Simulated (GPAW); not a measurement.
Runs of GPAW 26.7.0 on BaS. Symmetry: Fm-3m, No. 225, cubic system. Conventional cell: a = 6.388 Å, b = 6.388 Å, c = 6.388 Å, α = 90.00°, β = 90.00°, γ = 90.00°. Around Ba (site symmetry m-3m) lie 6 S at 3.19 Å. Around S (site symmetry m-3m) lie 6 Ba at 3.19 Å. 

```csv
task,level,potentials or basis,cell,smearing,eigensolver,optimizer,fmax,max steps,convergence,gap on the mesh (eV),pressure (GPa),relaxed volume (Å³/atom)
relaxation of cell and atoms,BLYP+D4,"PAW data sets generated in the run's folder for this functional, pw",relaxed,fermi-dirac 0.05 eV,davidson,BFGS,0.05 eV/Å,100,density=1e-05 forces=0.0001,2.31,0.0,33.44
single point,RPBE,"the program's PAW data sets (release 1.2.1) made for this functional, pw",as given,gaussian 0.05 eV,-,-,-,-,-,2.34,(b),-
relaxation of cell and atoms,revPBE+D4,"the program's PAW data sets (release 1.2.1) made for this functional, pw",relaxed to 20 GPa,fermi-dirac 0.05 eV,-,LBFGS,0.02 eV/Å,100,density=1e-05 forces=0.0001,1.59,20.0,-
relaxation of cell and atoms,RPBE+D4,"the program's PAW data sets (release 1.2.1) made for this functional, pw",relaxed,fermi-dirac 0.05 eV,-,LBFGS,0.02 eV/Å,100,density=1e-05 forces=0.0001,(a),0.0,33.23
relaxation of cell and atoms,revPBE+D3(BJ),"the program's PAW data sets (release 1.2.1) made for this functional, pw",relaxed,fermi-dirac 0.05 eV,-,BFGS,0.01 eV/Å,60,density=1e-05 forces=0.0001,2.29,0.0,32.45
```

Alike in all rows: no spin polarisation; k mesh 7 × 7 × 7; cutoff (eV) 600.

Problem. Estimate the missing entries.

Solution. (a) 2.37; (b) 2.8.

Caveats: spin-orbit coupling is left out, which moves the levels of the heavy elements; an odd mesh through Γ misses points on the zone boundary, where band edges often lie; the real-space grid changes only in steps as the cell moves (some runs); the volume moved by over 15 % at a fixed basis, so the end points are rough (some runs).

A k mesh can miss the band edges, and the runs leave out spin-orbit coupling on Ba.

Runs at the PBE level aren't shown here.

Wall times with 2 atoms in the input: RPBE single point, 16 s; revPBE+D3(BJ) cell relaxation, 41 s; BLYP+D4 cell relaxation, 78 s; RPBE+D4 cell relaxation, 82 s; revPBE+D4 cell relaxation, 1.7 min. They ran on one thread of Arm Neoverse V1. The times give a sense of scale, and aren't a controlled comparison. The hosts were shared, so the times are rough.
